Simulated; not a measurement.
A plane-wave DFT run (scalar-relativistic PAW potentials unless the input names others): input and command.

```yaml
crystal:
  lattice:
    - [0.0, 2.831, 2.831]
    - [2.831, 0.0, 2.831]
    - [2.831, 2.831, 0.0]
  atoms:
    - { symbol: "Y", position: [0.5662310138, 0.4337689862, 0.5662310138] }
    - { symbol: P, position: [0.0, 0.0, 0.0] }
basis:
  ecutwfc: 420
kpoints:
  mp_grid: { grid: [12, 12, 12] }
hamiltonian:
  xc: pbesol
scf:
  occupations: { method: gaussian, width: 0.1 }
  max_iter: 100
output:
  forces: true
  eigenvalues: true
  stress: true
magnetization:
  spin_polarized: many
```

```bash
dft run input.yaml --threads 1 --pin off --max-ram 1331MiB --backend cpu --events-out ev --progress --plain --runs-dir out
```

What is wrong with this input?

The program refuses it, because of a value of the wrong type (magnetization.spin_polarized: not typed → "many"). Without that key it is accepted.

Abridged log:
```
Error: YAML parse error: error: line 23 column 19: invalid boolean (strict mode expects true/false)
  --> <input>:23:19
   |
21 |   stress: true
22 | magnetization:
23 |   spin_polarized: many
   |                   ^ invalid boolean (strict mode expects true/false)
```